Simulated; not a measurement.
Crystal: CoSi2.

```
Co Si
1.0
     0.00000    2.67800    2.67800
     2.67800    0.00000    2.67800
     2.67800    2.67800    0.00000
Co Si
1 2
Direct
  0.00000 0.00000 0.00000
  0.75000 0.75000 0.75000
  0.25000 0.25000 0.25000
```

Base run:

```yaml
Program: an electronic-structure code
Functional: PBE
Potentials_or_basis: built-in PAW
Cutoff: "420 eV (not typed: the program's choice for these potentials)"
k_mesh: 7 × 7 × 7
Occupations: fermi-dirac, width 0.05 eV
Spin: collinear spin, ferromagnetic start
Starting_moments: "[0.5, 0.0, 0.0] μB"
Fixed_moment: 0.5 μB
```

Its results: pressure 1.2 GPa; site moments Co +0.28; Si +0.04 μB.

Task: The run is repeated on the same cell with these changes: fixed moment from 0.5 μB to 4 μB; moments at the start from [0.5, 0.0, 0.0] to [4.0, 0.0, 0.0]. What comes out?

Result: Pressure 36.0 GPa; site moments Co +2.15; Si +0.38 μB.

Caveats: the total moment is fixed, so each spin has its own Fermi level; the thresholds are loose for stress; the pressure on the cell as given is tens of GPa (some runs).

Of two timed runs behind this (PBE single point; inputs of 3 atoms), the shorter took 1.7 s of wall time and the longer 1.9 s, on 2 threads of Arm Neoverse V1. The hosts were shared, so the times are rough. The program was a development build.
